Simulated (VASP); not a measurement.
# MgSe (F-43m) in VASP: notebook, part 2 of 2

VASP 6.6.1.

## Step 4: Single point, PBE

INCAR

```
SYSTEM = MgSe
  PREC = Accurate
  ENCUT = 340
  EDIFF = 1E-6
  ISMEAR = 0
  SIGMA = 0.05
  LREAL = .False.
  LASPH = .True.
  NELM = 100
  ALGO = Normal
  ISIF = 2
  LWAVE = .False.
  LCHARG = .False.
  GGA = PE
  ADDGRID = .False.
```

KPOINTS

```
Automatic mesh
0
Gamma
  7 7 7
  0 0 0
```

POSCAR

```
MgSe
1.0
    0.0000000000      2.9689276942      2.9689276942
    2.9689276942      0.0000000000      2.9689276942
    2.9689276942      2.9689276942      0.0000000000
Se Mg
1 1
Direct
    0.7500000000      0.7500000000      0.7500000000
    0.0000000000      0.0000000000      0.0000000000
```

Potentials or basis: VASP PAW PBE potentials, release 64 (Se, Mg).

Run with:

```sh
> cat potpaw_PBE.64/Se/POTCAR potpaw_PBE.64/Mg/POTCAR > POTCAR
> mpirun -np 1 vasp_std > vasp.out
```

OUTCAR:

```text
SYSTEM = MgSe
   PREC = Accurate
   ENCUT = 340
   EDIFF = 1E-6
   ISMEAR = 0
   LREAL = .False.
   LASPH = .True.
   NELM = 100
   ISIF = 2
   GGA = PE

 Found     20 irreducible k-points:

 Following reciprocal coordinates:
            Coordinates               Weight
  0.000000  0.000000  0.000000      1.000000
  0.142857  0.000000  0.000000      8.000000
  0.285714  0.000000  0.000000      8.000000
  0.428571  0.000000  0.000000      8.000000
  0.142857  0.142857  0.000000      6.000000
  0.285714  0.142857  0.000000     24.000000
   k-points           NKPTS =     20   k-points in BZ     NKDIM =     20   number of bands    NBANDS=      8
   number of dos      NEDOS =    301   number of ions     NIONS =      2
   total plane-waves  NPLWV =  21952
   dimension x,y,z NGX =    28 NGY =   28 NGZ =   28
   dimension x,y,z NGXF=    56 NGYF=   56 NGZF=   56
   ions per type =               1   1
   NGX,Y,Z   is equivalent  to a cutoff of  11.09, 11.09, 11.09 a.u.
   NGXF,Y,Z  is equivalent  to a cutoff of  22.17, 22.17, 22.17 a.u.
 SYSTEM =  MgSe
   PREC   = accura    normal or accurate (medium, high low for compatibility)
   ISTART =      0    job   : 0-new  1-cont  2-samecut
   ICHARG =      2    charge: 1-file 2-atom 10-const
   ISPIN  =      1    spin polarized calculation?
   LNONCOLLINEAR =      F non collinear calculations
   LSORBIT =      F    spin-orbit coupling
   LASPH  =      T    aspherical Exc in radial PAW
   ENCUT  =  340.0 eV  24.99 Ry    5.00 a.u.   6.31  6.31  6.31*2*pi/ulx,y,z
   NELM   =    100;   NELMIN=  2; NELMDL= -5     # of ELM steps
[... 58 lines left out ...]
  band No.  band energies     occupation
      1     -10.9194      2.00000
      2       0.6962      2.00000
      3       0.6962      2.00000
      4       0.6962      2.00000
      5       3.3557      0.00000
      6       7.8218      0.00000
      7       7.8218      0.00000
      8       7.8218      0.00000
[... 45 lines left out ...]
 k-point     6 :       0.2857    0.1429    0.0000
  band No.  band energies     occupation
      1     -10.6072      2.00000
      2      -1.2466      2.00000
      3       0.2343      2.00000
      4       0.2365      2.00000
      5       5.3917      0.00000
      6       6.9296      0.00000
      7       7.9707      0.00000
      8       8.7269      0.00000

 [... further k-points ...]
[... 5 lines left out ...]
  --------------------------------------------------------------------------------------
  -------------------------------------------------------------------------------------
  Total        0.4313152      0.4313152      0.4313152     -0.0000000     -0.0000000     -0.0000000
  in kB       13.2031167     13.2031167     13.2031167     -0.0000000     -0.0000000     -0.0000000
  external PRESSURE =      13.2031167 kB  Pullay stress =       0.0000000 kB

 VOLUME and BASIS-vectors are now :
 -----------------------------------------------------------------------------
  energy-cutoff  :      340.00
  volume of cell :       52.34
      direct lattice vectors                 reciprocal lattice vectors
     0.000000000  2.968927694  2.968927694    -0.168410972  0.168410972  0.168410972
     2.968927694  0.000000000  2.968927694     0.168410972 -0.168410972  0.168410972
     2.968927694  2.968927694  0.000000000     0.168410972  0.168410972 -0.168410972

 POSITION                                       TOTAL-FORCE (eV/Angst)
 -----------------------------------------------------------------------------------
      4.45339      4.45339      4.45339        -0.000000     -0.000000     -0.000000
      0.00000      0.00000      0.00000         0.000000      0.000000      0.000000
 -----------------------------------------------------------------------------------
    total drift:                                0.000001      0.000001      0.000001

  FREE ENERGIE OF THE ION-ELECTRON SYSTEM (eV)
  ---------------------------------------------------
  free  energy   TOTEN  =        -7.5134248161 eV

  energy  without entropy=       -7.5134248161  energy(sigma->0) =       -7.51342482
```

OSZICAR:

```text
N       E                     dE             d eps       ncg     rms          rms(c)
DAV:   1     0.184801708537E+02    0.18480E+02   -0.26047E+03   328   0.538E+02
DAV:   2    -0.703614546484E+01   -0.25516E+02   -0.25036E+02   448   0.892E+01
DAV:   3    -0.786047504433E+01   -0.82433E+00   -0.82433E+00   384   0.217E+01
DAV:   4    -0.786409645780E+01   -0.36214E-02   -0.36214E-02   520   0.163E+00
DAV:   5    -0.786409818864E+01   -0.17308E-05   -0.17308E-05   384   0.306E-02    0.301E+00
DAV:   6    -0.754311524305E+01    0.32098E+00   -0.78011E-01   328   0.399E+00    0.187E+00
DAV:   7    -0.750804732571E+01    0.35068E-01   -0.27184E-01   376   0.253E+00    0.102E+00
DAV:   8    -0.751332508481E+01   -0.52778E-02   -0.12507E-02   344   0.823E-01    0.296E-01
DAV:   9    -0.751324061089E+01    0.84474E-04   -0.23499E-04   488   0.102E-01    0.184E-01
DAV:  10    -0.751342870407E+01   -0.18809E-03   -0.66195E-04   344   0.145E-01    0.399E-02
DAV:  11    -0.751342311493E+01    0.55891E-05   -0.88274E-05   368   0.439E-02    0.276E-02
DAV:  12    -0.751342495334E+01   -0.18384E-05   -0.14556E-05   376   0.203E-02    0.681E-03
DAV:  13    -0.751342481612E+01    0.13722E-06   -0.33797E-07   256   0.358E-03
   1 F= -.75134248E+01 E0= -.75134248E+01  d E =-.257023E-16
```

Hardware: 1 thread of Intel Xeon 6975P-C (Granite Rapids), shared host.

These settings aren't checked as converged: the numbers below hold their error.

What came out:

* Free energy: -7.5134 eV
* Pressure: 1.3 GPa
* Band gap on the k mesh: 2.66 eV, direct

## Step 5: Single point, PBE

INCAR is that of step 4.

KPOINTS is that of step 4.

POSCAR

```
MgSe
1.0
    0.0000000000      2.9689276942      2.9689276942
    2.9689276942      0.0000000000      2.9689276942
    2.9689276942      2.9689276942      0.0000000000
Se Mg
1 1
Direct
    0.7640400000      0.7256430000      0.7581020000
    0.0099630000     -0.0140250000     -0.0074410000
```

Run with:

```sh
> cat potpaw_PBE.64/Se/POTCAR potpaw_PBE.64/Mg/POTCAR > POTCAR
> mpirun -np 1 vasp_std > vasp.out
```

Hardware: 1 thread of Intel Xeon 6975P-C (Granite Rapids), shared host.

The run converged, but some of its settings lie outside the range that counts as converged, so its numbers aren't taken as properties of the crystal.

Results:

```yaml
Free_energy: -7.5035 eV
Pressure: 1.4 GPa
Largest_force: 0.310 eV/Å
Band_gap_on_the_k_mesh: 2.57 eV, direct
```
